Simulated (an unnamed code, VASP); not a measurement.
# One calculation of GaP, two programs

```
Ga P
1.0
     3.84172    0.00000    0.00000
    -1.92086    3.32703    0.00000
     0.00000    0.00000    6.33293
Ga P
2 2
Direct
  0.33333 0.66667 0.00005
  0.66667 0.33333 0.50005
  0.33333 0.66667 0.37395
  0.66667 0.33333 0.87395
```

Measurements of this composition are mostly on another form, of space group No. 216.

Alike in both runs: task band structure; functional PBE; k mesh 8 × 8 × 4; occupations fermi-dirac, width 0.05 eV; no spin polarisation.

|  | VASP | unnamed code |
| --- | --- | --- |
| version | VASP 6.6.1 | unnamed code |
| potentials or method | VASP PAW PBE potentials, release 64 (Ga_d, P) | unnamed-code PAW |
| plane-wave cutoff (eV) | 520 | 420 |
| valence electrons in the cell | 36 | 36 |

```tsv
	VASP	unnamed code	unnamed code less VASP
gap on the k mesh at the Fermi level (eV)	1.37	1.37	+0.001
least direct gap on the mesh (eV)	1.37	1.37	+0.001
gap along the band path (eV)	1.37	1.37	+0.001
pressure (GPa)	2.5	2.5	+0.03
```

As with any semilocal functional, this PBE gap is likely too small.

Cost of the runs:

- unnamed code: 24 s of wall time on 2 threads of an AMD EPYC (Zen 3), started by `dft run input.yaml --threads 2 --pin off --max-ram 5632MiB --backend cpu --events-out ev --progress --plain --runs-dir out`.

Each time is that of a single run on a shared host, so it is rough. A time includes anything else that the run computed. The unnamed code was a development build. These times show the scale of the cost.
